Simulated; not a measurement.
Theory: DFT PBE, scalar-relativistic, plane waves, PAW. Settings: cutoff 420 eV, Γ-centred meshes spaced at most about 0.3 Å⁻¹ (2π included), Gaussian smearing. Spin is collinear.

All energies are static (0 K, no zero-point motion).

**Question.** Which of these relaxed structures of MnF2 is the lowest in energy?
1. (parallel moments up to 4.4 μB) Space group Fm-3m (No. 225), cubic, a = 5.236 Å. Mn has 8 F at 2.27 Å; around F lie 4 Mn at 2.27 Å and 6 F at 2.62 Å.
2. (opposed moments near 4.2 μB) Space group P4_2/mnm (No. 136), tetragonal, a = 4.935 Å, c = 3.321 Å. Around Mn lie 6 F at 2.12–2.15 Å; around F lie 3 Mn at 2.12–2.15 Å.

**Answer.** 2. The other, cell 1, lies 78 meV/atom higher. Forms: cell 2 rutile type, P4_2/mnm; cell 1 fluorite type, Fm-3m. Counting F atoms around Mn (those within 1.25 times the shortest such distance or 1.15 times the sum of covalent radii): cell 2 has Mn 6; cell 1 has Mn 8. Origin: cell 1, invented; cell 2, reached from a Materials Project cell.

No Hubbard U is applied to the 3d shell of Mn. The magnetic state reached may not be the lowest. Cells relaxed within their symmetry can be saddle points. Some types were kept out of the candidates beforehand, so the set may lack a known form.
